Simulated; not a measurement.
# Sensitivity of the gradients in TiP₂S₆ to the input

Cell: an entry of the Crystallography Open Database (COD), taken as it stands.

Space group Fdd2 (No. 43); a = 7.4400, b = 10.8420, c = 21.5350 Å.

```
site  Wyckoff  site symmetry       x       y       z
  Ti       8a            ..2  0.5000  0.5000  0.6001
   P      16b              1  0.3657  0.8137  0.1907
  S7      16b              1  0.2562  0.4859  0.6764
 S11      16b              1  0.4862  0.7742  0.2715
 S15      16b              1  0.4851  0.7228  0.6126
```

One atom of each set is listed; the run and its k-mesh use a cell of 18 atoms with edges of 12.06, 11.39, 6.57 Å.

Reference run. Computed with an electronic-structure code: DFT, PBE, plane waves and PAW, scalar-relativistic, collinear spin, 420 eV cutoff, Γ-centred 5×5×5 k-points, Fermi–Dirac smearing 0.02 eV. Start moments as typed (μB): 2 on each Ti, none on the rest.

Problem. The input is changed as follows: `hamiltonian.pseudopotentials`: {kind: paw} → {kind: paw, source: dft}; `total_charge`: not typed → -1; `kpoints.mp_grid.grid`: [5, 5, 5] → [6, 6, 6]. What happens to V_zz (10²¹ V/m²) and η?

Solution. 

```
site  V_zz reference  η reference  V_zz changed  η changed
  Ti           -2.16         0.02         -3.60       0.72
   P           -0.81         0.72         -1.00       0.64
  S7           16.74         0.32         17.72       0.31
 S11           16.55         0.20         17.15       0.17
 S15           16.97         0.31         17.68       0.28
```

The largest change of V_zz is on Ti, from -2.16 to -3.60. In per cent, |V_zz| changes by +66 on Ti, +4 to +6 on S (all sites that start above 2). Where |V_zz| stays above 0.1, η moves most on Ti, from 0.02 to 0.72. The cutoff that the program takes moves with it, from 420 to 740 eV. The changed run reads another set of PAW files. The changed cell holds a charge of -1 on a uniform background, so it isn't the neutral crystal. The gap no longer holds the Fermi energy in the changed run, so its gradients also hang on the k-mesh and the smearing. The absolute magnetisation of the cell goes from 0.0 to 1.2 μB. SCF iterations: 12 and 12.

On the reference run: The largest force is 1.1 eV/Å, so the atoms aren't at the calculated equilibrium and relaxing them would move these values. The start moments die out, and the run ends without spin.

Run times: of two timed runs behind this (inputs of 18 atoms), the shorter took 83 s of wall time and the longer 4.8 min, on 4 threads of Intel Xeon Platinum 8488C (Sapphire Rapids). Launch command: `dft run input.yaml --threads 4 --pin off --max-ram 8192MiB --backend cpu --events-out ev --progress --plain --runs-dir out`. The hosts were shared, and the program was a development build.
